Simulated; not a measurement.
**Computed properties of CsGeCl$_{3}$**

```
Cs Ge Cl
1.0
     3.84682    2.22096    3.17830
    -3.84682    2.22096    3.17830
     0.00000   -4.44192    3.17830
Cs Ge Cl
1 1 3
Direct
  0.99840 0.99840 0.99840
  0.51553 0.51553 0.51553
  0.49671 0.49671 0.94864
  0.49671 0.94864 0.49671
  0.94864 0.49671 0.49671
```

Atoms are numbered in the order listed.

Structure from Materials Project entry mp-22988 (possibly hypothetical), not relaxed further.

No spin–orbit coupling, which matters for the heavy atoms here.

Methods: DFT, r2SCAN, all-electron LAPW, scalar-relativistic; DFT, r2SCAN, PAW with the program's default frozen-core files, scalar-relativistic; DFT, r2SCAN, all-electron PAW with datasets made for the crystal, scalar-relativistic.

For LAPW: a Γ-centred 4×4×4 k mesh, Fermi–Dirac smearing of 0.03 eV, basis error target 1 meV/atom, no spin polarisation. PAW takes a cutoff of 500 eV at this cell (files made with PBE, cores remade for this functional). The crystal-made all-electron datasets (AE datasets) take a cutoff of 300 eV at this cell. The runs share mesh, smearing and spin set-up. Values come from LAPW unless marked.

Spin–orbit coupling is left out, which moves gradients at and beside heavy atoms by some per cent and at worst by a factor of two.

```yaml
Band_gap: 2.41 eV, direct at T (0.5, 0.5, 0.5)
Largest_force: 0.014 eV/Å on Ge2
Löwdin_charges_with_0.15_e_of_the_cell_spilling_out_of_the_atomic_basis_so_their_sizes_and_signs_hang_on_that_basis: Cs1 0.81, Ge2 0.47, Cl3 -0.38 e
Bader_charges_from_the_PAW_run: Cs1 +0.90, Ge2 +1.15, Cl3 -0.69 e
Field_gradients_Vzz_crystal-made_datasets: Cs1 0.36 (η = 0.00), Ge2 -7.50 (η = 0.00), Cl3 12.89 (η = 0.02) in 10²¹ V/m²
Volume_per_atom: 32.59 Å³
Pressure_at_this_cell: 0.4 kbar
```

Time and hardware: 3 timed runs behind this (inputs of 5 atoms) needed 23 to 44 s of wall time each, on 2 threads (processor not recorded). Launch command: `dft run input.yaml --threads 2 --pin off --max-ram 6144MiB --backend cpu --events-out ev --progress --plain --runs-dir out`. The program was a development build.
